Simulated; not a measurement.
## NaFeAs

The computed numbers are results of PBE with spin–orbit coupling (two-component spinors) in a plane-wave PAW code at 420 eV, Γ-centred 8×8×4 mesh, 0.05 eV Gaussian smearing; PAW files: the program's generated set soft_2.

```
CELL_PARAMETERS angstrom
3.95030 0.00000 0.00000
0.00000 3.95030 0.00000
0.00000 0.00000 6.99345
ATOMIC_POSITIONS crystal
As 0.50000 0.00000 0.19264
As 0.00000 0.50000 0.80736
Fe 0.00000 0.00000 0.00000
Fe 0.50000 0.50000 0.00000
Na 0.00000 0.50000 0.34896
Na 0.50000 0.00000 0.65104
```

The chain of runs began from a structure of the Materials Project database, expanded in volume; all values here are this work's own. Such entries can be computed or ordered models and not known phases.

Starting moments (μB, in the order of the atoms): 0.0, 0.0, 2.5, -2.5, 0.0, 0.0. Spin axis [001].

The run ends antiferromagnetic, with site spin moments Fe 1.70, -1.70 μB.

The pressure at this geometry is 0.0 GPa.

Problem. Which orbitals carry the states at the Fermi level, and how many states are there?

Solution. Within 0.1 eV of it: Fe 3d 92 % (shares among the projected shells). The Fermi level sits on a steep edge: the density of states is 16.2, 3.8 and 1.1 states/eV per cell at −0.1, 0 and +0.1 eV.

Density of states (tetrahedra, averaged over 0.5 eV; states/eV per cell of 6 atoms; energy in eV from the Fermi level; projections on Löwdin-orthogonalised atomic orbitals, summed over sites):

```tsv
E	total	Fe 3d	As 4p	Na 3s	Fe 4s	As 4s
-5.10	2.4	0.4	1.4	0.1	0.4	0.1
-4.60	4.4	0.8	2.6	0.3	0.5	0.2
-4.10	1.5	0.5	0.8	0.1	0.1	0.0
-3.60	4.6	1.9	2.4	0.2	0.1	0.0
-3.10	7.1	3.1	3.7	0.1	0.1	0.0
-2.60	4.0	1.8	2.0	0.0	0.0	0.0
-2.10	3.9	3.0	0.6	0.1	0.0	0.0
-1.60	6.0	5.1	0.6	0.1	0.0	0.1
-1.10	5.2	4.1	0.8	0.1	0.0	0.1
-0.60	4.3	3.3	0.7	0.1	0.0	0.0
-0.10	5.0	4.4	0.3	0.1	0.0	0.0
0.40	2.8	1.9	0.5	0.1	0.1	0.0
0.90	6.6	4.4	1.2	0.3	0.1	0.1
1.40	3.6	2.0	1.1	0.1	0.0	0.1
1.90	1.7	0.8	0.7	0.1	0.0	0.0
2.40	1.1	0.4	0.5	0.1	0.0	0.0
2.90	2.6	0.3	0.5	0.9	0.2	0.1
3.40	2.2	0.2	0.4	0.7	0.2	0.1
```

Site moments are of spin, integrated over Gaussian weights of 0.5 Å, which gives about a tenth less on f atoms than spheres do.

Of two timed runs behind this (inputs of 6 atoms), the shorter took 92 s of wall time and the longer 1.7 min, on 4 threads of Arm Neoverse V2. For example: PBE single point with spin-orbit coupling, 92 s. Launch command: `dft run input.yaml --threads 4 --pin off --max-ram 7168MiB --backend cpu --events-out ev --progress --plain --runs-dir out`. The hosts were shared, so the times are rough. The program was a development build.
